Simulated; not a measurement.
**Strain response of CsO₂**

Level of theory: DFT PBEsol, scalar-relativistic, plane waves, PAW. Settings: 420 eV cutoff, 8×8×6 k-mesh, Gaussian smearing of 0.10 eV, collinear spin.

Reference structure (relaxed):

```xyz
6
Lattice="4.3230 0.0000 0.0000 0.0000 4.3230 0.0000 0.0000 0.0000 7.1755" Properties=species:S:1:pos:R:3 pbc="T T T"
Cs    0.0000    0.0000    0.0000
Cs    2.1615    2.1615    3.5877
O     0.0000    0.0000    2.9243
O     2.1615    2.1615    0.6635
O     2.1615    2.1615    6.5120
O     0.0000    0.0000    4.2512
```

Deformation: biaxial strain in the a-b plane, with the length and tilt of c and the atoms relaxed, all within the symmetry that the strain leaves. Energies are extrapolated to zero smearing.

Spin-orbit coupling is left out, which matters for the bands and energies of heavy elements.

```tsv
strain (%)	ΔE (meV/atom)	a (Å)	b (Å)	c (Å)	moment (μB/cell)
-3.0	8.0	4.193	4.193	7.218	2.00
-2.0	3.4	4.237	4.237	7.201	2.00
-1.0	0.8	4.280	4.280	7.187	2.00
+0.0	0.0	4.323	4.323	7.175	2.00
+1.0	0.7	4.366	4.366	7.159	2.00
+2.0	2.8	4.409	4.409	7.146	2.00
+3.0	6.0	4.453	4.453	7.133	2.00
```

(1) What stiffness (1/V) d²E/dε² at zero strain does a cubic fit over all points give?

(2) How does the free axis c answer a small strain?

Answers

(1) A cubic fit gives (1/V) d²E/dε² = 111 GPa at zero strain (twice the biaxial modulus).

(2) Between the innermost points its strain is -0.20 times the applied one.

Wall times with 6 atoms in the input, where recorded: PBEsol single point, 51 s on one thread of Arm Neoverse V1; PBEsol cell relaxation (6 runs), 2.3 to 2.8 min each on one thread of Arm Neoverse V2. The times give a sense of scale, and aren't a controlled comparison. The hosts were shared, so the times are rough. The program was a development build.
